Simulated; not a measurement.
MnPd:

```
Pd Mn
1.0
     2.87700    0.00000    0.00000
     0.00000    2.87700    0.00000
     0.00000    0.00000    3.58500
Pd Mn
1 1
Direct
  0.50000 0.50000 0.50000
  0.00000 0.00000 0.00000
```

| Property | Result |
| --- | --- |
| Program | unnamed code |
| Task | relaxation of cell and atoms |
| Functional | LDA |
| Potentials or basis | built-in PAW |
| Cutoff | 420 eV (not typed: the program's choice for these potentials) |
| k mesh | 9 × 9 × 8 |
| Occupations | fermi-dirac, width 0.05 eV |
| Spin | collinear spin, ferromagnetic start |
| Starting moments | [0.0, 4.0] μB |

At the start: volume 14.84 Å³/atom.

Problem. Where does the relaxation end?

Solution. It ends after 7 steps and the volume is 13.86 Å³/atom (-6.6 %); space group P4/mmm (No. 123, to 0.05 Å); moment 4.30 μB per cell.

Step by step:
| step | energy change (eV) | largest force (eV/Å) | volume (Å³) |
| --- | --- | --- | --- |
| 1 | 0.0000 | 0.0000 | 29.67 |
| 2 | -0.0746 | 0.0000 | 27.05 |
| 3 | -0.0819 | 0.0000 | 27.67 |
| 4 | -0.0843 | 0.0000 | 27.77 |
| 5 | -0.0849 | 0.0000 | 27.74 |
| 6 | -0.0849 | 0.0000 | 27.73 |
| 7 | -0.0844 | 0.0000 | 27.73 |

Final structure:
```yaml
crystal:
  lattice:
    - [2.87308, 0.00000, 0.00000]
    - [0.00000, 2.87308, 0.00000]
    - [0.00000, 0.00000, 3.35882]
  atoms:
    - { symbol: Pd, position: [0.50000, 0.50000, 0.50000] }
    - { symbol: Mn, position: [0.00000, 0.00000, 0.00000] }
```

Caveat: the plane-wave basis is chosen anew once the cell has moved, so the energies of steps on either side of that aren't comparable; the PAW data sets come from PBE, with cores solved anew for the run's functional, which leaves a small shift of forces and pressure.

Cost: the LDA cell relaxation behind this (2 atoms in its input) took 14 s on 2 threads of Intel Xeon Platinum 8488C (Sapphire Rapids), with a peak memory of 0.46 GiB. Command: `dft run input.yaml --threads 2 --pin off --max-ram 5632MiB --backend cpu --events-out ev --progress --plain --runs-dir out`. The host was shared, and the program was a development build.
